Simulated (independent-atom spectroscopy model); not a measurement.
EuZnGe: electron mean free paths

Material: EuZnGe, density 7.007 g/cm³ (from a DFT-relaxed cell). Computed with TPP-2M (inelastic) and free-atom Dirac partial waves (elastic, transport); the effective attenuation length for overlayers is L = λ(1 − 0.738 ω) with albedo ω = λ/(λ + λ_tr). The TPP-2M gap parameter is set to 0, which shortens the paths if the solid is an insulator. Both formulas are extrapolated above 2 keV.

TPP-2M valence count per formula unit: 24; free-electron plasmon energy 21.9 eV.

```csv
energy (eV),inelastic λ (nm),elastic (nm),transport (nm),albedo,attenuation length (nm)
200,0.634,0.475,1.53,0.294,0.497
300,0.797,0.570,1.77,0.311,0.614
1400,2.37,1.25,7.53,0.239,1.95
1690,2.74,1.38,9.52,0.223,2.29
2000,3.13,1.51,11.8,0.209,2.64
2520,3.76,1.73,16.1,0.189,3.24
5000,6.58,2.58,42.2,0.135,5.93
10000,11.8,4.00,119,0.090,11.0
```
